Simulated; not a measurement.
## GaFe3: a fit and a missing row

GaFe3, Pm-3m, a = 3.641 Å. The structure is a COD entry; whether it is the stable form wasn't checked. The program: r2SCAN, PAW, 500 eV, Γ-centred 12×12×12 mesh on 4 atoms, Gaussian smearing 0.10 eV; collinear spin, largest moment 2.6 μB. Symmetry fixes shape and atoms, so the cell is only scaled; pressure is positive in compression.

| V (Å³/atom) | P (GPa) |
| --- | --- |
| 10.617 | 30.80 |
| 10.979 | 20.96 |
| 11.341 | 12.66 |
| 11.703 | 5.74 |
| 12.065 | 0.00 |
| 12.427 | -4.63 |
| 12.789 | ? |
| 13.271 | -11.97 |

Take V0 = 12.065 Å³/atom, fit the third-order Birch–Murnaghan form to the other rows, and predict the missing pressure.

With the Eulerian strain f = ½[(V0/V)^(2/3) − 1] and y = P/[3f(1 + 2f)^(5/2)], the form is the line y = B0 + 1.5 B0 (B0′ − 4) f. Rows (f, y): 0.04449, 186.5; 0.03245, 184.0; 0.02106, 180.7; 0.01026, 177.3; -0.00976, 166.1; -0.03077, 152.0. Means f = 0.01129, y = 174.43; Σ(Δf)² = 0.003859, ΣΔfΔy = 1.780; the slope is their ratio. y = 169.2 + 461.4 f GPa, so B0 = 169.2 GPa and B0′ = 4 + 2 × (461.4)/(3 × 169.2) = 5.82. At V = 12.789, f = -0.01905, y = 160.41 and P = -8.32 GPa. The run gave -8.20 GPa, so the fit is 0.12 GPa too low, within the rms miss on the fitted rows (0.25 GPa).

The state reached may not be the lowest one. Only parallel moments were tried here.

Wall times with 4 atoms in the input, where recorded: r2SCAN single point (7 runs), 96 s to 3 min each; r2SCAN cell relaxation, 15 min. They ran on one thread of Arm Neoverse V1 or Intel Xeon at 2.5 GHz (Skylake/Cascade Lake). The times give a sense of scale, and aren't a controlled comparison. The hosts were shared, so the times are rough. The program was a development build.
